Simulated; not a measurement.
Relaxed structure of CO on the (001) surface of MoS₂, one molecule per 34.4 Å² (the molecule's atoms stand last):

```
CELL_PARAMETERS angstrom
6.30590 0.00000 0.00000
-3.15295 5.46107 0.00000
0.00000 0.00000 21.12723
ATOMIC_POSITIONS crystal
S 0.66667 0.33333 0.37866
S 0.66667 0.83333 0.37866
S 0.16667 0.33333 0.37866
S 0.16667 0.83333 0.37866
Mo 0.33346 0.16665 0.45286
Mo 0.33325 0.66673 0.45280
Mo 0.83330 0.16671 0.45296
Mo 0.83335 0.66654 0.45286
S 0.66661 0.33338 0.52719
S 0.66628 0.83286 0.52697
S 0.16712 0.33370 0.52698
S 0.16670 0.83330 0.52713
C 0.89318 0.10521 0.66842
O 0.98801 0.00841 0.68936
```

Computed with an electronic-structure code, DFT PBE+D3(BJ), scalar-relativistic, plane waves, PAW. Settings: cutoff 420 eV, Γ-centred mesh 3×3×1 on the computed 14-atom cell, Gaussian smearing of 0.05 eV; no spin polarisation. A dipole correction removes the field between periodic images along c.

The slab and the molecular layer are also computed alone at these places.

Question: How does the adsorption energy per molecule split into interaction and deformation?

Answer: E_ads = -0.147 eV: interaction of the rigid parts -0.144 eV, deformation of the slab +0.002 eV, deformation of the molecule with its lateral interactions -0.005 eV.

Question: How much charge moves across the plane at z = 12.63 Å, midway between slab and molecule?

Answer: No net charge (under 0.01 e); half the integral of |Δρ| is 0.02 e.

Wall-clock times, where recorded: PBE+D3(BJ) single point (3 runs, 2 to 14 atoms), 2.3 to 11 s each on 4 threads; PBE+D3(BJ) cell relaxation (3 atoms), 31 s on one thread; PBE+D3(BJ) relaxation (5 runs, 2 to 14 atoms), 11 s to 5.2 min each on 1 to 4 threads. They ran on various Arm Neoverse and Intel Xeon processors (where recorded). This isn't a like-for-like benchmark. Some hosts were shared with other jobs. The program was a development build.
